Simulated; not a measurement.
EuZn2As2:

```xyz
5
Lattice="4.2070 0.0000 0.0000 -2.1035 3.6434 0.0000 0.0000 0.0000 7.0876" Properties=species:S:1:pos:R:3 pbc="T T T"
Eu    0.0000    0.0000    0.0000
As    0.0000    2.4289    1.8920
As    2.1035    1.2145    5.1956
Zn    0.0000    2.4289    4.4829
Zn    2.1035    1.2145    2.6047
```

The cell is a database's computed one.

- Program: an electronic-structure code
- Task: relaxation of cell and atoms
- Functional: revPBE
- Potentials or basis: built-in PAW
- Cutoff: 420 eV (not typed: the program's choice for these potentials)
- k mesh: 7 × 7 × 4
- Occupations: fermi-dirac, width 0.05 eV
- Spin: collinear spin, ferromagnetic start
- Starting moments: [7.0, 0.0, 0.0, 0.0, 0.0] μB

At the start: volume 21.73 Å³/atom.

Problem. How do energy, volume and symmetry change on relaxing?

Solution. It ends after 6 steps and the volume is 22.73 Å³/atom (+4.6 %); space group P-3m1 (No. 164, to 0.05 Å); moment 6.96 μB per cell.

Step by step:
```csv
step,energy change (eV),largest force (eV/Å),volume (Å³)
1,0.0000,0.2081,108.64
2,-0.0453,0.0952,113.38
3,-0.0470,0.0303,113.52
4,-0.0472,0.0123,113.66
5,-0.0472,0.0036,113.64
6,-0.0496,0.0031,113.64
```

Final structure:
```
Eu As Zn
1.0
     4.29298    0.00000    0.00000
    -2.14649    3.71783    0.00000
     0.00000    0.00000    7.12007
Eu As Zn
1 2 2
Direct
  0.00000 0.00000 0.00000
  0.33333 0.66667 0.26475
  0.66667 0.33333 0.73525
  0.33333 0.66667 0.63411
  0.66667 0.33333 0.36589
```

Caveat: the plane-wave basis is chosen anew once the cell has moved, so the energies of steps on either side of that aren't comparable; a cell with one magnetic atom can't hold antiferromagnetic order, which such compounds often take; without U or exact exchange the f levels are misplaced, which can close gaps and shift moments and volumes; the PAW data sets come from PBE, with cores solved anew for the run's functional, which leaves a small shift of forces and pressure.

Timing: the revPBE cell relaxation behind this (5 atoms in its input) took 80 s of wall time on 2 threads of Arm Neoverse V1, with a peak memory of 0.59 GiB. Command: `dft run input.yaml --threads 2 --pin off --max-ram 5632MiB --backend cpu --events-out ev --progress --plain --runs-dir out`. The host was shared, and the program was a development build.
